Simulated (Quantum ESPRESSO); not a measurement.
# Ta2C (P-3m1) in Quantum ESPRESSO: a series of runs

One crystal, Ta2C, is run at these levels: LDA; tasks: phonons.

Program: Quantum ESPRESSO 7.5. These are calculated values, not measurements. Logs are shortened: lines on timing, memory, paths and dates and some standing lists are left out, and cuts for length are marked.

### Step 1. The crystal as given

The structure is trigonal, space group P-3m1 (No. 164). The conventional cell has a = 3.106 Å, b = 3.106 Å, c = 4.946 Å, α = 90.00°, β = 90.00°, γ = 120.00°. Around Ta (site symmetry 3m) lie 3 C at 2.18 Å. C (site symmetry -3m) has 6 Ta at 2.18 Å as nearest neighbours.

### Step 2. Phonons, LDA, target pressure -3 GPa, at which the enthalpy is minimised

The input, pw.in:

```
&CONTROL
  calculation = 'scf'
  prefix = 'pwscf'
  outdir = './tmp'
  pseudo_dir = './pseudo'
  tprnfor = .true.
  tstress = .true.
  disk_io = 'low'
/
&SYSTEM
  ibrav = 0
  celldm(1) = 8
  nat = 3
  ntyp = 2
  ecutwfc = 56
  ecutrho = 448
  nbnd = 22
  occupations = 'smearing'
  smearing = 'mv'
  degauss = 0.01469973
/
&ELECTRONS
  conv_thr = 6d-10
  electron_maxstep = 120
  mixing_beta = 0.5
/
ATOMIC_SPECIES
Ta   180.9479 ta_lda_v1.uspp.F.UPF
C     12.0110 c_lda_v1.2.uspp.F.UPF
CELL_PARAMETERS alat
  0.7336625463094   0.0000000000000   0.0000000000000
 -0.3668312731547   0.6353704029058   0.0000000000000
  0.0000000000000   0.0000000000000   1.1684176628561
ATOMIC_POSITIONS crystal
Ta     0.6666666667    0.3333333333    0.7479900000
Ta     0.3333333333    0.6666666667    0.2520100000
C      0.0000000000    0.0000000000    0.0000000000
K_POINTS automatic
8 8 5 0 0 0
```

The input, relax.in:

```
&CONTROL
  calculation = 'vc-relax'
  prefix = 'pwscf'
  outdir = './tmp'
  pseudo_dir = './pseudo'
  tprnfor = .true.
  tstress = .true.
  disk_io = 'low'
  nstep = 40
  forc_conv_thr = 0.0001
  etot_conv_thr = 1d-06
/
&SYSTEM
  ibrav = 0
  celldm(1) = 8
  nat = 3
  ntyp = 2
  ecutwfc = 56
  ecutrho = 448
  nbnd = 22
  occupations = 'smearing'
  smearing = 'mv'
  degauss = 0.01469973
/
&ELECTRONS
  conv_thr = 6d-10
  electron_maxstep = 120
  mixing_beta = 0.5
/
&IONS
  ion_dynamics = 'bfgs'
/
&CELL
  cell_dynamics = 'bfgs'
  press = -30
  press_conv_thr = 0.2
/
ATOMIC_SPECIES
Ta   180.9479 ta_lda_v1.uspp.F.UPF
C     12.0110 c_lda_v1.2.uspp.F.UPF
CELL_PARAMETERS alat
  0.7336625463075  -0.0000000000000   0.0000000000000
 -0.3668312731537   0.6353704029075   0.0000000000000
  0.0000000000000   0.0000000000000   1.1684176628561
ATOMIC_POSITIONS crystal
Ta     0.6666666667    0.3333333333    0.7479900000
Ta     0.3333333333    0.6666666667    0.2520100000
C      0.0000000000    0.0000000000    0.0000000000
K_POINTS automatic
8 8 5 0 0 0
```

The input, scf2.in:

```
&CONTROL
  calculation = 'scf'
  prefix = 'pwscf'
  outdir = './tmp'
  pseudo_dir = './pseudo'
  tprnfor = .true.
  tstress = .true.
  disk_io = 'low'
/
&SYSTEM
  ibrav = 0
  celldm(1) = 8
  nat = 3
  ntyp = 2
  ecutwfc = 56
  ecutrho = 448
  nbnd = 22
  occupations = 'smearing'
  smearing = 'mv'
  degauss = 0.01469973
/
&ELECTRONS
  conv_thr = 1d-13
  electron_maxstep = 120
  mixing_beta = 0.5
  startingpot = 'file'
  startingwfc = 'file'
/
ATOMIC_SPECIES
Ta   180.9479 ta_lda_v1.uspp.F.UPF
C     12.0110 c_lda_v1.2.uspp.F.UPF
CELL_PARAMETERS alat
  0.7297727028781   0.0000000000000   0.0000000000000
 -0.3648863514391   0.6320016996809   0.0000000000000
  0.0000000000000   0.0000000000000   1.1588524252888
ATOMIC_POSITIONS crystal
Ta     0.6666666667    0.3333333333    0.7470792347
Ta     0.3333333333    0.6666666667    0.2529207653
C      0.0000000000    0.0000000000    0.0000000000
K_POINTS automatic
8 8 5 0 0 0
```

The input, ph.in:

```
phonons of Ta2C
&INPUTPH
  prefix = 'pwscf'
  outdir = './tmp'
  tr2_ph = 1d-18
  fildyn = 'dyn'
  niter_ph = 90
  alpha_mix(1) = 0.4
/
0.0000000000 0.0000000000 0.0000000000
```

The input, dynmat.in:

```
&INPUT
  fildyn = 'dyn'
  asr = 'crystal'
  filout = 'dynmat.disp'
  fileig = 'dynmat.eig'
/
```

Potentials or basis: GBRV 1.5 LDA.

Run with:

```console
$ OMP_NUM_THREADS=1 mpirun -n 4 pw.x -nk 4 -in pw.in > pw.out
$ OMP_NUM_THREADS=1 mpirun -n 4 pw.x -nk 4 -in relax.in > relax.out
$ OMP_NUM_THREADS=1 mpirun -n 4 pw.x -nk 4 -in scf2.in > scf2.out
$ OMP_NUM_THREADS=1 mpirun -n 4 ph.x -nk 4 -in ph.in > ph.out
$ OMP_NUM_THREADS=1 mpirun -n 1 dynmat.x -in dynmat.in > dynmat.out
```

pw.out:

```text
This program is part of the open-source Quantum ESPRESSO suite
     for quantum simulation of materials; please cite
[... 6 lines left out ...]
     using ibrav=0 with symmetry is DISCOURAGED, use correct ibrav instead

     K-points division:     npool     =       4
     Subspace diagonalization in iterative solution of the eigenvalue problem:
     a serial algorithm will be used

     G-vector sticks info
     --------------------
     sticks:   dense  smooth     PW     G-vecs:    dense   smooth      PW
     Sum        1069     517    163                44655    15729    2623

     Using Slab Decomposition

     bravais-lattice index     =            0
     lattice parameter (alat)  =       8.0000  a.u.
     unit-cell volume          =     278.8633 (a.u.)^3
     number of atoms/cell      =            3
     number of atomic types    =            2
     number of electrons       =        30.00
     number of Kohn-Sham states=           22
     kinetic-energy cutoff     =      56.0000  Ry
     charge density cutoff     =     448.0000  Ry
     scf convergence threshold =      6.0E-10
     mixing beta               =       0.5000
     number of iterations used =            8  plain     mixing
     Exchange-correlation= SLA  PZ   NOGX NOGC
                           (   1   1   0   0   0   0   0)

     celldm(1)=   8.000000  celldm(2)=   0.000000  celldm(3)=   0.000000
     celldm(4)=   0.000000  celldm(5)=   0.000000  celldm(6)=   0.000000

     crystal axes: (cart. coord. in units of alat)
               a(1) = (   0.733663   0.000000   0.000000 )
               a(2) = (  -0.366831   0.635370   0.000000 )
               a(3) = (   0.000000   0.000000   1.168418 )

     reciprocal axes: (cart. coord. in units 2 pi/alat)
               b(1) = (  1.363024  0.786943 -0.000000 )
               b(2) = (  0.000000  1.573885  0.000000 )
               b(3) = (  0.000000 -0.000000  0.855858 )

     PseudoPot. # 1 for Ta read from file:
     ta_lda_v1.uspp.F.UPF
     Pseudo is Ultrasoft + core correction, Zval = 13.0
     Generated by new atomic code, or converted to UPF format
     Using radial grid of  921 points,  7 beta functions with:
                l(1) =   0
                l(2) =   0
                l(3) =   1
                l(4) =   1
                l(5) =   2
                l(6) =   2
                l(7) =   3
     Q(r) pseudized with  6 coefficients,  rinner =    1.300   1.300   1.300
                                                       1.300   1.300   1.300
                                                       1.300

     PseudoPot. # 2 for C  read from file:
     c_lda_v1.2.uspp.F.UPF
     Pseudo is Ultrasoft + core correction, Zval =  4.0
     Generated by new atomic code, or converted to UPF format
     Using radial grid of  721 points,  4 beta functions with:
                l(1) =   0
                l(2) =   0
                l(3) =   1
                l(4) =   1
     Q(r) pseudized with  8 coefficients,  rinner =    1.100   1.100   1.100

     atomic species   valence    mass     pseudopotential
     Ta               13.00   180.94790     Ta( 1.00)
     C                 4.00    12.01100     C ( 1.00)

     12 Sym. Ops., with inversion, found

   Cartesian axes

     site n.     atom                  positions (alat units)
         1        Ta     tau(   1) = (   0.3668313   0.2117901   0.8739647  )
         2        Ta     tau(   2) = (  -0.0000000   0.4235803   0.2944529  )
         3        C      tau(   3) = (   0.0000000   0.0000000   0.0000000  )

     number of k points=    40  Marzari-Vanderbilt smearing, width (Ry)=  0.0147
                       cart. coord. in units 2pi/alat
        k(    1) = (   0.0000000   0.0000000   0.0000000), wk =   0.0062500
        k(    2) = (   0.0000000   0.0000000   0.1711717), wk =   0.0125000
        k(    3) = (   0.0000000   0.0000000   0.3423433), wk =   0.0125000
        k(    4) = (   0.0000000   0.1967356   0.0000000), wk =   0.0375000
        k(    5) = (   0.0000000   0.1967356   0.1711717), wk =   0.0375000
        k(    6) = (   0.0000000   0.1967356   0.3423433), wk =   0.0375000
[... 32 lines left out ...]
        k(   39) = (  -0.1703781   0.6885747  -0.1711717), wk =   0.0750000
        k(   40) = (  -0.1703781   0.6885747  -0.3423433), wk =   0.0750000

     Dense  grid:    44655 G-vectors     FFT dimensions: (  40,  40,  64)

     Smooth grid:    15729 G-vectors     FFT dimensions: (  27,  27,  45)

     Initial potential from superposition of free atoms

     starting charge      29.9982, renormalised to      30.0000

     negative rho (up, down):  1.861E-01 0.000E+00
     Starting wfcs are   30 randomized atomic wfcs

     Self-consistent Calculation

     iteration #  1     ecut=    56.00 Ry     beta= 0.50
     Davidson diagonalization with overlap
     ethr =  1.00E-02,  avg # of iterations =  2.0

     negative rho (up, down):  1.916E-01 0.000E+00

     total energy              =    -295.24585640 Ry
     estimated scf accuracy    <       0.67983980 Ry

     iteration #  2     ecut=    56.00 Ry     beta= 0.50
     Davidson diagonalization with overlap
     ethr =  2.27E-03,  avg # of iterations =  2.8

     negative rho (up, down):  1.936E-01 0.000E+00

     total energy              =    -295.41110999 Ry
     estimated scf accuracy    <       0.54610670 Ry
[... 46 lines left out ...]
     iteration #  8     ecut=    56.00 Ry     beta= 0.50
     Davidson diagonalization with overlap
     ethr =  1.57E-09,  avg # of iterations =  2.1

     negative rho (up, down):  1.985E-01 0.000E+00

     total energy              =    -295.51262907 Ry
     estimated scf accuracy    <          7.5E-09 Ry

     iteration #  9     ecut=    56.00 Ry     beta= 0.50
     Davidson diagonalization with overlap
     ethr =  2.48E-11,  avg # of iterations =  2.9

     negative rho (up, down):  1.985E-01 0.000E+00

     End of self-consistent calculation

          k = 0.0000 0.0000 0.0000 (  1949 PWs)   bands (ev):

   -49.6936 -49.6264 -16.6517 -15.9743 -15.9743 -15.8630 -15.8630 -15.7777
     5.2993  11.3240  14.5417  14.5417  15.2210  18.1014  18.6160  18.6160
    19.2411  19.2411  20.4752  20.4752  21.0073  25.6390

          k = 0.0000 0.0000 0.1712 (  1948 PWs)   bands (ev):

   -49.6872 -49.6328 -16.5738 -15.9638 -15.9638 -15.8736 -15.8736 -15.8658
     5.4584  11.0600  14.4526  14.4526  15.4488  17.6976  18.2862  18.2862
    19.6665  19.6665  20.9952  20.9952  21.5436  24.5763

          k = 0.0000 0.0000 0.3423 (  1942 PWs)   bands (ev):

   -49.6705 -49.6497 -16.3676 -16.0886 -15.9365 -15.9365 -15.9011 -15.9011
     5.7451  10.6109  14.3248  14.3248  16.0608  16.9175  17.8948  17.8948
    20.7215  20.7215  21.5517  21.5517  22.3004  23.5667
[... 43 lines left out ...]
          k = 0.0000 0.5902 0.1712 (  1970 PWs)   bands (ev):

   -49.6425 -49.6158 -16.5662 -16.3916 -16.2280 -16.1178 -15.9537 -15.9320
     6.7877  11.9412  13.6018  14.4528  15.0780  15.9604  17.3673  19.7369
    20.2150  21.5617  22.5875  22.9046  23.6432  26.1498

          k = 0.0000 0.5902 0.3423 (  1988 PWs)   bands (ev):

   -49.6342 -49.6241 -16.5851 -16.4858 -16.0699 -16.0665 -16.0062 -15.9730
     6.7776  11.8700  13.5719  14.6115  15.5267  16.0048  17.3857  19.4463
    19.6347  21.5734  21.9167  22.5195  23.8747  26.9062

          k = 0.0000-0.7869 0.0000 (  1974 PWs)   bands (ev):

   -49.6350 -49.6126 -16.5840 -16.4232 -16.2677 -16.1647 -15.9838 -15.9454
     7.0867  11.4202  13.8319  14.1500  14.4522  16.3989  17.8995  21.4162
    21.5409  22.7288  23.1215  23.2475  23.4859  23.8697

          k = 0.0000-0.7869 0.1712 (  1972 PWs)   bands (ev):

   -49.6328 -49.6148 -16.6193 -16.4806 -16.1884 -16.1444 -15.9666 -15.9658
     7.0436  11.4255  13.7003  14.2831  14.8089  16.5677  17.7354  20.8015
    20.8100  22.3029  23.0648  23.0716  23.6325  24.9935

          k = 0.0000-0.7869 0.3423 (  1974 PWs)   bands (ev):

   -49.6272 -49.6203 -16.6391 -16.5783 -16.0916 -16.0576 -16.0208 -15.9720
     6.9790  11.4106  13.5735  14.5279  15.4850  16.8862  17.3569  19.8297
    19.8547  22.3414  22.9288  23.0131  23.2301  25.8626

          k = 0.1704 0.2951 0.0000 (  1965 PWs)   bands (ev):

   -49.6728 -49.6186 -16.5342 -16.1838 -16.1514 -16.0100 -15.9141 -15.8275
     6.0816  12.4881  12.6121  14.4573  15.7638  16.5292  17.8055  18.7991
    19.2875  20.0996  21.5297  22.3133  23.5988  25.3966

          k = 0.1704 0.2951 0.1712 (  1968 PWs)   bands (ev):

   -49.6676 -49.6238 -16.4969 -16.1680 -16.1485 -16.0272 -15.9284 -15.8564
     6.1544  12.1500  12.9565  14.3421  15.8231  16.5775  17.9189  18.2603
    19.5022  20.3130  21.6742  22.1627  23.8811  24.4341

          k = 0.1704 0.2951 0.3423 (  1975 PWs)   bands (ev):
[... 101 lines left out ...]
          k = 0.0000 0.5902-0.1712 (  1970 PWs)   bands (ev):

   -49.6425 -49.6157 -16.5308 -16.4300 -16.2376 -16.1217 -15.9496 -15.9196
     6.9278  11.3397  13.6119  14.2948  14.8709  16.6437  17.7972  20.8195
    20.9052  21.5919  21.8104  22.3602  24.1471  24.7877

          k = 0.0000 0.5902-0.3423 (  1988 PWs)   bands (ev):

   -49.6343 -49.6240 -16.5451 -16.5266 -16.0848 -16.0727 -15.9999 -15.9575
     6.8627  11.4895  13.5523  14.4990  15.4674  16.4426  17.4880  20.0452
    20.1523  21.3879  21.7312  22.0669  24.3168  26.0815

          k =-0.1704 0.4918-0.1712 (  1983 PWs)   bands (ev):

   -49.6486 -49.6172 -16.4634 -16.3822 -16.2233 -16.1220 -15.9837 -15.8924
     6.7584  11.8286  13.4500  14.0257  15.4309  16.3885  17.3588  19.5732
    20.5470  21.0313  21.9710  23.3467  23.8245  24.7468

          k =-0.1704 0.4918-0.3423 (  1973 PWs)   bands (ev):

   -49.6389 -49.6269 -16.4803 -16.4387 -16.1215 -16.0869 -16.0077 -15.9313
     6.7492  12.0365  13.3373  13.9523  15.9033  16.4720  17.1566  19.1849
    19.9401  20.8876  22.1506  22.4999  24.1390  25.1728

          k =-0.1704 0.6886-0.1712 (  1985 PWs)   bands (ev):

   -49.6329 -49.6147 -16.5634 -16.4553 -16.2336 -16.1441 -16.0304 -15.9449
     7.0962  11.5899  13.7447  13.9122  15.1953  16.5969  17.4568  20.3486
    21.1853  21.4646  22.7566  23.3631  24.2981  24.5214

          k =-0.1704 0.6886-0.3423 (  1974 PWs)   bands (ev):

   -49.6273 -49.6203 -16.5813 -16.5489 -16.1791 -16.1094 -16.0092 -15.9381
     7.0491  11.6293  13.6602  13.8675  15.8831  16.8350  17.4868  18.8794
    20.9087  21.4288  22.5353  23.2028  24.0793  25.4638

     the Fermi energy is    18.0751 ev

!    total energy              =    -295.51262907 Ry
     estimated scf accuracy    <          6.6E-11 Ry
     smearing contrib. (-TS)   =       0.00019701 Ry
     internal energy E=F+TS    =    -295.51282608 Ry

     The total energy is F=E-TS. E is the sum of the following terms:
     one-electron contribution =     -29.79006342 Ry
     hartree contribution      =      30.61337064 Ry
     xc contribution           =     -87.74098764 Ry
     ewald contribution        =    -208.59514566 Ry

     convergence has been achieved in   9 iterations

     negative rho (up, down):  1.985E-01 0.000E+00

     Forces acting on atoms (cartesian axes, Ry/au):

     atom    1 type  1   force =     0.00000000    0.00000000    0.00220978
     atom    2 type  1   force =     0.00000000    0.00000000   -0.00220978
     atom    3 type  2   force =    -0.00000000   -0.00000000    0.00000000

     Total force =     0.003125     Total SCF correction =     0.000014

     Computing stress (Cartesian axis) and pressure

     negative rho (up, down):  1.985E-01 0.000E+00
          total   stress  (Ry/bohr**3)                   (kbar)     P=      -79.72
  -0.00051726  -0.00000000   0.00000000          -76.09       -0.00        0.00
  -0.00000000  -0.00051726   0.00000000           -0.00      -76.09        0.00
   0.00000000   0.00000000  -0.00059122            0.00        0.00      -86.97

=------------------------------------------------------------------------------=
   JOB DONE.
=------------------------------------------------------------------------------=
```

Run time: 4.2 min. Hardware: 4 MPI ranks of Intel Xeon 6975P-C (Granite Rapids), shared host; peak memory 0.64 GiB.

Results:

```yaml
Free_energy: -4020.6805 eV
Relaxed_volume: 13.52 Å³/atom
Relaxed_cell: a = 3.089 Å, b = 3.089 Å, c = 4.906 Å, α = 90.00°, β = 90.00°, γ = 120.00°
Space_group_after_relaxing_to_0.05_Å: P-3m1 (No. 164)
Pressure_after_relaxing: -3.0 GPa
Band_gap_on_the_k_mesh: none (metal or under the smearing width)
Highest_phonon_frequency_at_Γ: 663 cm⁻¹
```

Step by step:
```csv
step,energy change (eV),largest force (eV/Å),pressure (GPa),volume (Å³)
1,0.0000,0.0568,-7.97,41.32
2,-0.0282,0.2239,-0.63,40.28
3,-0.0256,0.0632,-3.07,40.59
4,-0.0260,0.0259,-3.08,40.57
5,-0.0265,0.0004,-3.00,40.55
6,-0.0265,0.0001,-3.00,40.55
```

Final structure:
```
Ta C
1.0
     3.08943    0.00000    0.00000
    -1.54472    2.67553    0.00000
     0.00000    0.00000    4.90591
Ta C
2 1
Cartesian
  1.5447 0.8918 3.6651
  0.0000 1.7837 1.2408
  0.0000 0.0000 0.0000
```

Levels at points of the mesh, in eV from the Fermi level:
```
            k point  band 12  band 13  band 14  band 15  band 16  band 17  band 18  band 19
 (0.00, 0.00, 0.00)    -3.57    -2.80     0.06     0.56     0.56     1.18     1.18     2.43
(0.00, -0.50, 0.00)    -3.97    -3.70    -1.69    -0.13     3.44     3.54     4.80     5.19
```

Phonon frequencies in cm⁻¹ (negative: imaginary):
```
              q point                       frequencies
(0.000, 0.000, 0.000)  -6 -6 -6 122 122 206 651 663 663
```

Optical modes at Γ, degenerate ones joined:
| cm⁻¹ | components | symmetry | active in |
| --- | --- | --- | --- |
| 122 | 2 | Eg | Raman |
| 206 | 1 | A1g | Raman |
| 650 | 1 | A2u | IR |
| 663 | 2 | Eu | IR |

Caveat: the mesh is thin for the phonons of a metal; the cell is more than 3 GPa from zero pressure, which shifts response properties. Spin-orbit coupling is left out, which matters for the levels of Ta.

[end of part 1 of 5]
